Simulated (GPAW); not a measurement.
CdO (Monteponite):

```
CELL_PARAMETERS angstrom
0.00000 2.34950 2.34950
2.34950 0.00000 2.34950
2.34950 2.34950 0.00000
ATOMIC_POSITIONS crystal
Cd 0.00000 0.00000 0.00000
O 0.50000 0.50000 0.50000
```

```yaml
Program: GPAW 26.7.0
Task: relaxation of cell and atoms
Functional: BLYP
Potentials_or_basis: PAW data sets generated in the run's folder for this functional
Cutoff: 800 eV
Basis: pw
k_mesh: 10 × 10 × 10
Occupations: fermi-dirac, width 0.05 eV
Spin: no spin polarisation
```

At the start: pressure 11.4 GPa; volume 12.97 Å³/atom.

Problem. How do energy, volume and symmetry change on relaxing?

Solution. Over 12 steps the energy falls by 37.3 meV/atom and the volume is 14.12 Å³/atom (+8.8 %); space group Fm-3m (No. 225, to 0.05 Å).

Step by step:
```
step  energy change (eV)  largest force (eV/Å)  pressure (GPa)  volume (Å³)
   1              0.0000                0.0000           11.41        25.94
   2             -0.0235                0.0000            9.16        26.30
   3             -0.0544                0.0000            5.43        26.97
   4             -0.0732                0.0000            1.26        27.85
   5             -0.0699                0.0000           -2.50        28.80
   6             -0.0703                0.0000           -2.41        28.78
   7             -0.0709                0.0000           -2.24        28.73
   8             -0.0717                0.0000           -1.99        28.66
   9             -0.0727                0.0000           -1.66        28.57
  10             -0.0736                0.0000           -1.27        28.47
  11             -0.0742                0.0000           -0.82        28.35
  12             -0.0746                0.0000           -0.34        28.23
```

Final structure:
```cif
data_structure
_symmetry_space_group_name_H-M 'P 1'
_symmetry_Int_Tables_number 1
_cell_length_a 3.4178
_cell_length_b 3.4178
_cell_length_c 3.4178
_cell_angle_alpha 60.000
_cell_angle_beta 60.000
_cell_angle_gamma 60.000
_cell_volume 28.23
loop_
_atom_site_label
_atom_site_type_symbol
_atom_site_fract_x
_atom_site_fract_y
_atom_site_fract_z
_atom_site_occupancy
Cd1 Cd 0.00000 0.00000 0.00000 1
O1 O 0.50000 0.50000 0.50000 1
```

Caveat: the real-space grid changes only in steps as the cell moves.

Timing: the BLYP cell relaxation behind this (2 atoms in its input) needed 4.2 min on one thread of Arm Neoverse V1. The host was shared with other jobs.
